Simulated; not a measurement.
CuO:

```xyz
8
Lattice="2.3418 -1.7113 0.0000 -1.4918 -1.7113 -5.0579 2.3418 5.1339 0.0000" Properties=species:S:1:pos:R:3 pbc="T T T"
Cu    0.0059   -0.6953   -4.8382
Cu    3.1860    2.4066   -0.2196
Cu    1.5778    2.0647   -2.6395
Cu    1.6140   -0.3534   -2.4183
O    -0.0539   -1.8744   -3.5775
O     1.3289    1.3158   -4.0093
O     0.1793   -0.6038   -1.7610
O     2.5875   -0.5489   -0.7679
```

The cell isn't the ideal one: a zone-boundary wave of random shape, sigma 0.4 Å.

Base run:

- Program: an electronic-structure code
- Functional: LDA
- Potentials or basis: built-in PAW
- Cutoff: 420 eV (not typed: the program's choice for these potentials)
- k mesh: 9 × 5 × 5
- Occupations: fermi-dirac, width 0.05 eV
- Spin: no spin polarisation
- Hubbard terms: Cu d U = 3 eV

Its results: band gap on the k mesh none (metal or under the smearing width); pressure 41.1 GPa; largest force 15.404 eV/Å.

**Question.** The run is repeated on the same cell with these changes: hubbard terms from Cu d U = 3 eV to Cu d U = 2 eV. What comes out?

**Answer.** Band gap on the k mesh none (metal or under the smearing width); pressure 40.6 GPa; largest force 15.231 eV/Å.

Caveats: the pressure on the cell as given is tens of GPa; the run has no spin polarisation; U without spin polarisation on a metal has little footing; the PAW data sets come from PBE, with cores solved anew for the run's functional, which leaves a small shift of forces and pressure; forces of over 1 eV/Å show positions far from the minimum, so gaps and moduli don't describe the material at rest.

Of two timed runs behind this (LDA+U band structure; inputs of 8 atoms), the shorter took 48 s of wall time and the longer 50 s, on 4 threads of Arm Neoverse V2. Launch command: `dft run input.yaml --threads 4 --pin off --max-ram 11264MiB --backend cpu --events-out ev --progress --plain --runs-dir out`. The hosts were shared, so the times are rough. The program was a development build.
